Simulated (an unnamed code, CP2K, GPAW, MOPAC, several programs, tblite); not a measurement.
# CdIn2Se4: cheap methods against density-functional theory, part 2 of 2

Aim: run CdIn2Se4 through methods of unlike cost and see what each gets.

Several programs; a static lattice, no spin polarisation. The steps go on from the part before.

## Step 6: GLLB-SC (model potential, GPAW 26.7.0)

GLLB-SC adds a derivative discontinuity to the Kohn-Sham gap; it has no energy to relax with.

File run.py:

```python
import json
from ase import Atoms
from gpaw import GPAW, PW, FermiDirac

atoms = Atoms(['Cd', 'In', 'In', 'Se', 'Se', 'Se', 'Se'],
              cell=[[-2.97064718, 2.97064718, 5.82929748], [2.97064718, -2.97064718, 5.82929748], [2.97064718, 2.97064718, -5.82929748]],
              scaled_positions=[[0.0, 0.0, 0.0], [0.5, 0.5, 0.0], [0.25, 0.75, 0.5], [0.864366342, 0.373161005, 0.965594436], [0.626838995, 0.592433432, 0.491205338], [0.101228094, 0.135633658, 0.508794662], [0.407566568, 0.898771906, 0.034405564]],
              pbc=True)
calc = GPAW(mode=PW(400), xc='GLLBSC', kpts={'size': (4, 4, 4), 'gamma': True},
            occupations=FermiDirac(0.02), maxiter=100, legacy_gpaw=True, txt='gpaw.txt')
atoms.calc = calc
res = {'energy': atoms.get_potential_energy(force_consistent=True)}
res['electrons'] = calc.get_number_of_electrons()
res['k'] = calc.get_ibz_k_points().tolist()
res['levels'] = [calc.get_eigenvalues(kpt=i).tolist() for i in range(len(res['k']))]
points = [[0.0, 0.0, 0.0], [0.0, 0.0, 0.5], [0.25, 0.25, 0.25], [0.0, 0.5, 0.0], [0.5, 0.5, -0.5], [0.314925, 0.685075, -0.314925], [-0.314925, 0.314925, 0.314925], [-0.129849, 0.129849, 0.5], [0.5, 0.5, -0.129849]]
bands = calc.fixed_density(kpts=points, symmetry='off', nbands=round(res['electrons']) // 2 + 6, convergence={'bands': -2}, txt='bands.txt')
res['points'] = [bands.get_eigenvalues(kpt=i).tolist() for i in range(len(points))]
homo, lumo = bands.get_homo_lumo()
potential = calc.hamiltonian.xc.response.calculate_discontinuity_potential(homo, lumo)
res['discontinuity'] = bands.hamiltonian.xc.response.calculate_discontinuity(potential)
json.dump(res, open('results.json', 'w'))
print('free energy (eV):', round(res['energy'], 5))
```

On the command line:

```sh
$ python run.py
```

The log of the run, cut to the lines that bear on the results:

```text
[...]
  mode: {ecut: 400.0,
[...]
    cutoffs:
[...]
  Cutoff energy: 400.000 eV
[...]
  Total Charge: 0.000000
[...]
Number of atoms: 7
[...]
Number of bands in calculation: 42
Number of valence electrons: 62
[...]
iter:   1   -30.663443
[...]
iter:  14   -25.899933c  -8.11c -4.72c
Converged after 14 iterations.
Dipole moment: (4.822519, -4.822519, -0.000000) |e|*Ang
Energy contributions relative to reference atoms: (reference = -736137.658613)
Kinetic:       +169.491494
Potential:     -158.495404
External:        +0.000000
XC:             -38.647565
Entropy (-ST):   -0.000000
Local:           +1.751542
SIC:             +0.000000
--------------------------
Free energy:    -25.899933
Extrapolated:   -25.899933
GLLBSC response reference energy: 2.16168 eV (from HOMO)
[...]
 Kpt  Band  Eigenvalues  Occupancy
  0    29      2.16156    2.00000
  0    30      2.16158    2.00000
  0    31      3.53891    0.00000
  0    32      5.37357    0.00000
  1    29      1.59592    2.00000
  1    30      2.03145    2.00000
  1    31      4.83561    0.00000
  1    32      5.52414    0.00000
Fermi level: 2.93883
Gap: 1.377 eV
Transition (v -> c):
  (s=0, k=0, n=30, [0.00, 0.00, 0.00]) -> (s=0, k=0, n=31, [0.00, 0.00, 0.00])
No difference between direct/indirect transitions
free energy (eV): -25.89993
```

Kohn-Sham gap 1.38 eV; with the derivative discontinuity of 0.62 eV the gap is 2.00 eV.

## Step 7: PBE (plane waves, the unnamed code)

File input.yaml:

```yaml
crystal:
  lattice:
    - [-2.9706471769, 2.9706471769, 5.8292974769]
    - [2.9706471769, -2.9706471769, 5.8292974769]
    - [2.9706471769, 2.9706471769, -5.8292974769]
  atoms:
    - { symbol: Cd, position: [0.0, 0.0, 0.0] }
    - { symbol: In, position: [0.5, 0.5, 0.0] }
    - { symbol: In, position: [0.25, 0.75, 0.5] }
    - { symbol: Se, position: [0.8643663424, 0.3731610048, 0.9655944365] }
    - { symbol: Se, position: [0.6268389952, 0.5924334317, 0.4912053376] }
    - { symbol: Se, position: [0.1012280941, 0.1356336576, 0.5087946624] }
    - { symbol: Se, position: [0.4075665683, 0.8987719059, 0.0344055635] }
kpoints:
  mp_grid: { grid: [6, 6, 6] }
  band_path:
    path:
      - [0.0, 0.0, 0.0]
      - [0.0, 0.0, 0.5]
      - [0.25, 0.25, 0.25]
      - [0.0, 0.5, 0.0]
      - [0.5, 0.5, -0.5]
      - [0.3149246653, 0.6850753347, -0.3149246653]
      - [-0.3149246653, 0.3149246653, 0.3149246653]
      - [-0.1298493305, 0.1298493305, 0.5]
      - [0.5, 0.5, -0.1298493305]
    npoints: 1
hamiltonian:
  xc: pbe
scf:
  occupations: { method: fixed }
  n_extra_bands: 5
output:
  forces: true
  stress: true
  eigenvalues: true
```

On the command line:

```sh
$ dft run input.yaml --threads 2 --pin off --max-ram 3686MiB --backend cpu --events-out ev --progress --plain --runs-dir out
```

The log of the run:

```text
Warning: RAYON_NUM_THREADS=2 ignored (pool sized by the plan → 2); use --threads N
scf.n_extra_bands = 5 over 55 filled bands (N_el = 110.0): the run solves 60 bands
Engine: dft, aarch64-unknown-linux-gnu
Pseudopotentials: kind: paw
Pseudopotential: Cd, paw, valence charge 20, recommended cutoff 420 eV (normal), Cd.paw
Pseudopotential: In, paw, valence charge 13, recommended cutoff 420 eV (normal), In.paw
Pseudopotential: Se, paw, valence charge 16, recommended cutoff 420 eV (normal), Se.paw
Functional definition: PBE
  parameter kappa = 0.804
  parameter beta = 0.06672455060314922
  exchange = pbe_x(kappa = kappa, mu = beta*pi^2/3)
  correlation = pbe_c(beta = beta)
Crystal: 7 atoms, lattice volume = 205.768 Å³
Basis set: ecut = 420 eV, 3975 PW (Γ), exchange–correlation on 100×100×100 points (8 copies of the dense FFT grid, shifted against one another)
Bands: 60, of which v1, the nominal top of the filled ones, is band 55 counted from 1 (54 counted from 0)
Symmetry: 4 space group operations
Space group: I-4 (ITA 82), of the structure as read, at distance tolerance 5.9e-5 Å
k-points: 36 of 216 (time reversal used)
Non-local potential: Cd, projectors of the file, l = 0: 3, l = 1: 2, l = 2: 2, l = 3: 1
Non-local potential: In, projectors of the file, l = 0: 2, l = 1: 2, l = 2: 2, l = 3: 2
Non-local potential: Se, projectors of the file, l = 0: 2, l = 1: 2, l = 2: 3, l = 3: 1
PAW form: soft (Blöchl's): semilocal exchange-correlation on the pseudo side does not see the compensation charge
PAW one-centre angular grid: Cd, 590 points (default); XC on 64 Gauss nodes
PAW one-centre angular grid: In, 590 points (default); XC on 64 Gauss nodes
PAW one-centre angular grid: Se, 590 points (default); XC on 64 Gauss nodes
Initial density: superposition of atomic densities (neutral atoms: chi_scale 0, normalization atom), corrected by the library's trained network
Initial wavefunctions: pseudopotential atomic-orbital guess
Functional: x = pbe(κ = 0.804, μ = 0.2195149727645171), c = pbe(β = 0.06672455060314922)
SCF iter   1: F=—  HF=-41330.510169 eV  |F-HF|=—  |Δ(HF+E_count)|=         —  Δρ=6.61e-4  dr2=9.94e-4  ethr=1.77e-3  ⟨swp⟩=5.0  Hψ=6793  notcnv=0  defer=105
preconditioner: auto → Resta (q_TF=auto, 2.458 Å⁻¹)  ε∞=4.1  [insulator: Δε(μ)=1.032 eV  Ē_g=11.669 eV  n_scr=60 (ndim 8)  ℏωp=20.4 eV  f_vac=0.138  ε∞_Penn≈4.1]
SCF iter   2: F=—  HF=-41330.512317 eV  |F-HF|=—  |Δ(HF+E_count)|=   2.15e-3  Δρ=3.56e-4  dr2=2.37e-4  ethr=9.04e-7  ⟨swp⟩=3.0  Hψ=5034  notcnv=0  defer=108
SCF iter   3: F=—  HF=-41330.512590 eV  |F-HF|=—  |Δ(HF+E_count)|=   2.74e-4  Δρ=1.13e-4  dr2=3.19e-5  ethr=2.16e-7  ⟨swp⟩=2.0  Hψ=2950  notcnv=0  defer=108
SCF iter   4: F=—  HF=-41330.512584 eV  |F-HF|=—  |Δ(HF+E_count)|=   6.20e-6  Δρ=4.16e-5  dr2=5.87e-6  ethr=2.90e-8  ⟨swp⟩=2.0  Hψ=3869  notcnv=0  defer=66
SCF iter   5: F=—  HF=-41330.512590 eV  |F-HF|=—  |Δ(HF+E_count)|=   5.50e-6  Δρ=1.93e-5  dr2=6.97e-7  ethr=5.34e-9  ⟨swp⟩=2.0  Hψ=2880  notcnv=0  defer=77
SCF iter   6: F=-41330.512590 eV  HF=-41330.512590 eV  |F-HF|=6.38e-8  |Δ(HF+E_count)|=   3.51e-7  Δρ=4.97e-6  dr2=4.36e-8  ethr=9.09e-11  ⟨swp⟩=8.8  Hψ=11234  notcnv=0
SCF 1 converged in 6 iterations: F = -41330.512590 eV  dr2 = 4.36e-8
NSCF: frozen V_eff on 9 k-points
SCF converged after 6 iterations
Free energy (F): -41330.512590 eV
Harris-Foulkes:  -41330.512590 eV  (|F-HF|=6.38e-8)
Internal energy: -41330.512590 eV  (E = F + TS)
E sigma→0 (E₀):  -41330.512590 eV
Fermi energy:    6.321717 eV
--- Per-component energies (eV) ---
  E_band       = -2248.390697
  E_kinetic    = 1464.385772
  E_local      = -17215.422684  (includes V_loc(G=0)·N_el)
  E_nonlocal   = -1613.609984
  E_hartree    = 8101.145996
  E_xc         = -1022.756833
  E_vxc        = -811.075079  (∫ρ·V_xc dr)
  E_paw        = -20040.959868  (= ΣΔE_a)
  E_vpaw       = -274.967686  (= ΣTr[D̂ρ^β])
  E_aug_tail   = -0.002332  (compensation charges beyond the density's cutoff)
  E_ewald      = -11003.292657
  E_smearing   = -0.000000  (= −TS)
  E_closure    = -0.000000  (closes the sum)
  Σ components = -41330.512590   (vs F -41330.512590, Δ=0.00e0)
--- Forces (eV/Å), atoms counted from 1 ---
  atom   1  Cd    -0.00000000     0.00000000     0.00000000
  atom   2  In    -0.00000000     0.00000000     0.00000000
  atom   3  In     0.00000000     0.00000000     0.00000000
  atom   4  Se    -0.16807684    -0.08195551     0.08785092
  atom   5  Se    -0.08195551     0.16807684    -0.08785092
  atom   6  Se     0.08195551    -0.16807684    -0.08785092
  atom   7  Se     0.16807684     0.08195551     0.08785092
  max |Σ_I F_I| component: 1.39e-17 eV/Å
--- Stress (GPa, compression-positive) ---
        1.686619      -0.000000      -0.000000
        0.000000       1.686619      -0.000000
       -0.000000      -0.000000       1.649090
  P = ⅓ Tr σ = 1.6741 GPa (16.741 kbar)
--- Band table (eV; the first three rows and the last of 36) ---
[... 4 lines left out ...]
```

Run time: 26 s. Hardware: 2 threads of Arm Neoverse V2, shared host; peak memory 0.68 GiB.

Gap 1.03 eV; pressure 1.7 GPa.

An earlier relaxation at this level, not shown, gives 30.37 Å³ an atom.

Further single points at scaled volumes (its own cell, shape and fractional coordinates held; logs not shown):

| volume (Å³/atom) | energy (meV/atom, from the lowest) |
| --- | --- |
| 28.55 | 17.6 |
| 29.46 | 4.1 |
| 30.37 | 0.0 |
| 31.28 | 3.7 |
| 32.19 | 14.0 |

A third-order Birch-Murnaghan fit gives V₀ = 30.37 Å³ an atom and B₀ = 46 GPa, with shape and fractional coordinates held.

## Step 8: r2SCAN (plane waves, the unnamed code)

Edit input.yaml of step 7 so:

```diff
@@ -28,3 +28,3 @@
 hamiltonian:
-  xc: pbe
+  xc: r2scan
 scf:
```

On the command line:

```sh
$ dft run input.yaml --threads 2 --pin off --max-ram 3686MiB --backend cpu --events-out ev --progress --plain --runs-dir out
```

The log of the run:

```text
Warning: RAYON_NUM_THREADS=2 ignored (pool sized by the plan → 2); use --threads N
scf.n_extra_bands = 5 over 55 filled bands (N_el = 110.0): the run solves 60 bands
Engine: dft, aarch64-unknown-linux-gnu
Pseudopotentials: kind: paw
Pseudopotential: Cd, paw, valence charge 20, recommended cutoff 500 eV (meta_gga), Cd.paw
Pseudopotential: In, paw, valence charge 13, recommended cutoff 500 eV (meta_gga), In.paw
Pseudopotential: Se, paw, valence charge 16, recommended cutoff 500 eV (meta_gga), Se.paw
Functional definition: r2SCAN
  parameter k0 = 0.174
  parameter k1 = 0.065
  parameter a1 = 4.9479
  exchange = r2scan_x(k0 = k0, k1 = k1, a1 = a1)
  correlation = r2scan_c
Crystal: 7 atoms, lattice volume = 205.768 Å³
Basis set: ecut = 500 eV, 5229 PW (Γ), exchange–correlation on 216×216×216 points (64 copies of the dense FFT grid, shifted against one another)
Bands: 60, of which v1, the nominal top of the filled ones, is band 55 counted from 1 (54 counted from 0)
Symmetry: 4 space group operations
Space group: I-4 (ITA 82), of the structure as read, at distance tolerance 5.9e-5 Å
k-points: 36 of 216 (time reversal used)
Non-local potential: Cd, projectors of the file, l = 0: 3, l = 1: 2, l = 2: 2, l = 3: 1
Non-local potential: In, projectors of the file, l = 0: 2, l = 1: 2, l = 2: 2, l = 3: 2
Non-local potential: Se, projectors of the file, l = 0: 2, l = 1: 2, l = 2: 3, l = 3: 1
PAW form: soft (Blöchl's): semilocal exchange-correlation on the pseudo side does not see the compensation charge
PAW frozen core: Cd, regenerated for the run's functional (the file was generated under x = pbe(κ = 0.804, μ = 0.2195149727645171), c = pbe(β = 0.06672455060314922))
PAW frozen core: In, regenerated for the run's functional (the file was generated under x = pbe(κ = 0.804, μ = 0.2195149727645171), c = pbe(β = 0.06672455060314922))
PAW frozen core: Se, regenerated for the run's functional (the file was generated under x = pbe(κ = 0.804, μ = 0.2195149727645171), c = pbe(β = 0.06672455060314922))
PAW one-centre angular grid: Cd, 590 points (default); XC on 160 Gauss nodes
PAW one-centre angular grid: In, 590 points (default); XC on 289 of its mesh's 2783 points in the sphere
PAW one-centre angular grid: Se, 590 points (default); XC on 160 Gauss nodes
Initial density: superposition of atomic densities (neutral atoms: chi_scale 0, normalization atom), corrected by the library's trained network
Initial wavefunctions: pseudopotential atomic-orbital guess
Functional: x = r2scan, c = r2scan; τ floored in thin density (d = 2e-4 eV/Å³)
SCF iter   1: F=—  HF=-41409.486095 eV  |F-HF|=—  |Δ(HF+E_count)|=         —  Δρ=5.86e-3  dr2=6.30e-2  dr2_τ=3.38e-2  ethr=1.77e-3  ⟨swp⟩=5.0  Hψ=6809  notcnv=0  defer=105
preconditioner: auto → Resta (q_TF=auto, 2.458 Å⁻¹)  ε∞=3.7  [insulator: Δε(μ)=1.471 eV  Ē_g=12.362 eV  n_scr=60 (ndim 8)  ℏωp=20.4 eV  f_vac=0.139  ε∞_Penn≈3.7]
SCF iter   2: F=—  HF=-41409.499884 eV  |F-HF|=—  |Δ(HF+E_count)|=   1.38e-2  Δρ=2.87e-3  dr2=1.47e-2  dr2_τ=8.11e-4  ethr=5.72e-5  ⟨swp⟩=3.0  Hψ=4572  notcnv=0  defer=108
SCF iter   3: F=—  HF=-41409.500030 eV  |F-HF|=—  |Δ(HF+E_count)|=   1.46e-4  Δρ=7.49e-4  dr2=1.33e-3  dr2_τ=4.97e-5  ethr=1.34e-5  ⟨swp⟩=2.0  Hψ=2565  notcnv=0  defer=108
SCF iter   4: F=—  HF=-41409.500174 eV  |F-HF|=—  |Δ(HF+E_count)|=   1.44e-4  Δρ=2.18e-4  dr2=9.77e-5  dr2_τ=2.94e-6  ethr=1.21e-6  ⟨swp⟩=3.0  Hψ=4176  notcnv=0  defer=108
SCF iter   5: F=—  HF=-41409.500154 eV  |F-HF|=—  |Δ(HF+E_count)|=   2.00e-5  Δρ=5.27e-5  dr2=9.47e-6  dr2_τ=2.00e-7  ethr=8.88e-8  ⟨swp⟩=2.0  Hψ=2881  notcnv=0  defer=42
SCF iter   6: F=—  HF=-41409.500158 eV  |F-HF|=—  |Δ(HF+E_count)|=   3.76e-6  Δρ=1.80e-5  dr2=6.36e-7  dr2_τ=2.67e-8  ethr=8.61e-9  ⟨swp⟩=2.1  Hψ=3240  notcnv=0  defer=57
SCF iter   7: F=-41409.500158 eV  HF=-41409.500158 eV  |F-HF|=8.16e-9  |Δ(HF+E_count)|=   2.75e-7  Δρ=6.37e-6  dr2=7.46e-8  dr2_τ=2.02e-9  ethr=9.09e-11  ⟨swp⟩=10.1  Hψ=11117  notcnv=0
SCF 1 converged in 7 iterations: F = -41409.500158 eV  dr2 = 7.46e-8
NSCF: frozen V_eff on 9 k-points
SCF converged after 7 iterations
Free energy (F): -41409.500158 eV
Harris-Foulkes:  -41409.500158 eV  (|F-HF|=8.16e-9)
Internal energy: -41409.500158 eV  (E = F + TS)
E sigma→0 (E₀):  -41409.500158 eV
Fermi energy:    6.026318 eV
--- Per-component energies (eV) ---
  E_band       = -2343.119974
  E_kinetic    = 1464.852128
  E_local      = -17225.022965  (includes V_loc(G=0)·N_el)
  E_nonlocal   = -1609.059661
  E_hartree    = 8108.838194
  E_xc         = -961.197460
  E_vxc        = -879.165112  (∫ρ·V_xc dr)
  E_paw        = -20178.924160  (= ΣΔE_a)
  E_vpaw       = -365.126220  (= ΣTr[D̂ρ^β])
  E_aug_tail   = -0.000818  (compensation charges beyond the density's cutoff)
  E_vtau       = 52.713034  (kinetic-family band-sum trace: ∫τ·v_τ [+ j·A + Jᵃ·Aᵃ] dr)
  E_ewald      = -11003.292657
  E_core_change = -5.692760  (= ΣΔE_core)
  E_smearing   = -0.000000  (= −TS)
  E_closure    = -0.000000  (closes the sum)
  Σ components = -41409.500158   (vs F -41409.500158, Δ=0.00e0)
--- Forces (eV/Å), atoms counted from 1 ---
  atom   1  Cd    -0.00000000     0.00000000     0.00000000
  atom   2  In    -0.00000000     0.00000000     0.00000000
  atom   3  In     0.00000000     0.00000000     0.00000000
  atom   4  Se    -0.00052072     0.00014352    -0.00024565
  atom   5  Se     0.00014352     0.00052072     0.00024565
  atom   6  Se    -0.00014352    -0.00052072     0.00024565
  atom   7  Se     0.00052072    -0.00014352    -0.00024565
  max |Σ_I F_I| component: 5.85e-18 eV/Å
--- Stress (GPa, compression-positive) ---
       -0.003187       0.000001      -0.000000
       -0.000001      -0.003187      -0.000000
       -0.000000      -0.000000      -0.005818
  P = ⅓ Tr σ = -0.0041 GPa (-0.041 kbar)
--- Band table (eV; the first three rows and the last of 36) ---
[... 4 lines left out ...]
```

Wall time 56 s (2 threads of Arm Neoverse V2, shared host); peak memory 1.2 GiB.

Gap 1.46 eV; pressure 0.0 GPa.

An earlier relaxation at this level, not shown, gives 29.40 Å³ an atom.

Further single points at scaled volumes (its own cell, shape and fractional coordinates held; logs not shown):

| volume (Å³/atom) | energy (meV/atom, from the lowest) |
| --- | --- |
| 27.63 | 19.8 |
| 28.51 | 4.7 |
| 29.40 | 0.0 |
| 30.28 | 4.2 |
| 31.16 | 15.9 |

A third-order Birch-Murnaghan fit gives V₀ = 29.39 Å³ an atom and B₀ = 53 GPa, with shape and fractional coordinates held.

## Step 9: GFN1-xTB (tblite): no result

File run.py:

```python
import json
from ase import Atoms
from ase.build import make_supercell
from ase.units import Bohr, GPa, Hartree
from tblite.interface import Calculator

atoms = Atoms(['Cd', 'In', 'In', 'Se', 'Se', 'Se', 'Se'],
              cell=[[-2.97064718, 2.97064718, 5.82929748], [2.97064718, -2.97064718, 5.82929748], [2.97064718, 2.97064718, -5.82929748]],
              scaled_positions=[[0.0, 0.0, 0.0], [0.5, 0.5, 0.0], [0.25, 0.75, 0.5], [0.864366342, 0.373161005, 0.965594436], [0.626838995, 0.592433432, 0.491205338], [0.101228094, 0.135633658, 0.508794662], [0.407566568, 0.898771906, 0.034405564]],
              pbc=True)
cluster = make_supercell(atoms, [[0, 2, 2], [2, 0, 2], [1, 1, 0]])
calc = Calculator('GFN1-xTB', cluster.numbers, cluster.positions / Bohr, lattice=cluster.cell[:] / Bohr, periodic=cluster.pbc)
calc.set('temperature', 0.02 / Hartree)
calc.set('max-iter', 150)
res = calc.singlepoint()
levels = res.get('orbital-energies') * Hartree
nv = round(res.get('orbital-occupations').sum() / 2)
cells = len(cluster) // len(atoms)
out = {'energy_per_cell': res.get('energy') * Hartree / cells, 'homo': levels[nv - 1], 'lumo': levels[nv],
       'stress': (-res.get('virial') * Hartree / cluster.get_volume() / GPa).tolist(), 'charges': res.get('charges')[:len(atoms)].tolist(), 'electrons': 2 * nv / cells}
json.dump(out, open('results.json', 'w'))
for key, value in out.items():
    print(key, value)
```

On the command line:

```sh
$ python run.py
```

The log of the run:

```text
[... start of the log left out ...]
------------------------------------------------------------
  cycle        total energy    energy error   density error
------------------------------------------------------------
      1    -0.1970408251404   0.0000000E+00   0.0000000E+00
------------------------------------------------------------

tblite.exceptions.TBLiteRuntimeError: (sygvd) failed to solve eigenvalue problem. info=299
```

The program failed.

## Step 10: The ladder

Run the same way but not shown above: GFN2-xTB (tblite), coarse PBE.

Gap and time are those of the single point on the reference cell; the volume comes from each method's relaxation, or else from its energy curve; the modulus is at fixed shape. Times are rough (shared host). GLLB-SC's gap includes its derivative discontinuity.

| method | kind | gap (eV) | volume (Å³/atom) | B₀ (GPa) | atoms computed | CPU time |
| --- | --- | --- | --- | --- | --- | --- |
| PM6 | semi-empirical | 3.41 | – | – | 56 | – |
| PM7 | semi-empirical | 5.79 | 30.03 | 63 | 56 | – |
| GFN2-xTB (tblite) | tight binding | 2.02 | 29.19 | 38 | 56 | – |
| PBE/DZVP | small basis | 1.03 | 30.74 | 46 | 7 | – |
| PBE/SZV | small basis | 1.09 | 32.85 | 41 | 7 | – |
| coarse PBE | low cutoff and mesh | 1.02 | – | – | 7 | 5.7 s |
| GLLB-SC | model potential | 2.00 | – | – | 7 | – |
| PBE | plane waves | 1.03 | 30.37 | 46 | 7 | 52 s |
| r2SCAN | plane waves | 1.46 | 29.40 | 53 | 7 | 1.8 min |

## Step 11: Outcome

This closing draws on all 2 parts.

| quantity | value |
| --- | --- |
| r2SCAN | gap 1.46 eV, 29.40 Å³/atom, B₀ 53 GPa |
| gap: nearest and farthest of the other methods | PBE/SZV (-0.37 eV), PM7 (+4.33 eV) |
| volume: nearest and farthest of the other methods | GFN2-xTB (tblite) (-0.7 %), PBE/SZV (+11.7 %) |
| bulk modulus: nearest and farthest of the other methods | PBE/DZVP (-15 %), GFN2-xTB (tblite) (-29 %) |

What this shows: Among the 7 methods compared for the gap (full PBE left aside), PBE/SZV is nearest to r2SCAN and PM7 farthest. Among the 4 methods compared for the volume (full PBE left aside), GFN2-xTB (tblite) is nearest to r2SCAN and PBE/SZV farthest. For the bulk modulus, of the 4 methods compared (full PBE left aside), PBE/DZVP comes nearest to r2SCAN and GFN2-xTB (tblite) is farthest. A minimal basis or a coarse cutoff and mesh shifts results by its own error, so closeness to r2SCAN can be chance. Cluster runs see only the k-points that fold onto the zone centre, so their gaps can miss the band edges. GLLB-SC is compared with its derivative discontinuity added. No volume is given for PM6, coarse PBE, which can hide a larger miss. r2SCAN is a yardstick, not the truth: it usually gives gaps below the measured ones. Spin-orbit coupling is left out throughout.
